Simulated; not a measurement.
**NaNbN₂: axial (c/a) deformation path**

All numbers below come from DFT PBE, scalar-relativistic, plane waves, PAW. Cutoff 420 eV, Γ-centred 12×12×12 k-points, Gaussian smearing of 0.05 eV. No spin polarisation. Energies are free energies at this smearing, counted from the undisturbed cell; pressure is positive in compression.

Zero of the scan (as given, not relaxed at this level; it stands at -1.5 GPa, and it needn't be the usual structure):

```xyz
4
Lattice="1.5721 0.9076 5.6443 -1.5721 0.9076 5.6443 0.0000 -1.8153 5.6443" Properties=species:S:1:pos:R:3 pbc="T T T"
Na    0.0000    0.0000    8.4664
Nb    0.0000    0.0000    0.0000
N     0.0000    0.0000   12.3973
N     0.0000    0.0000    4.5355
```

At fixed volume and fractional coordinates, lengths along (0.000, 0.000, 1.000) are scaled against those across it; ρ is that ratio over its starting value.

```csv
ρ,ΔE (meV/atom),pressure (GPa),gap on the mesh (eV)
0.800,271.0,-8.3,0.62
0.850,155.8,-6.7,0.86
0.920,47.2,-4.3,1.14
0.960,13.4,-2.9,1.08
1.000,0.0,-1.5,0.97
1.050,10.9,0.3,0.79
1.100,50.9,2.2,0.55
1.200,209.8,5.9,0.00
1.300,450.5,9.5,0.00
```

Where the gap reads zero the k-mesh, chosen for the insulator, is on the coarse side.

Time and hardware: 9 of the runs behind this (PBE single point; inputs of 4 atoms) needed 15 to 21 s of wall time each (median 16 s), on one thread (processor not recorded). Launch command: `dft run input.yaml --threads 1 --pin off --max-ram 1228MiB --backend cpu --events-out ev --progress --plain --runs-dir out`. The program was a development build.
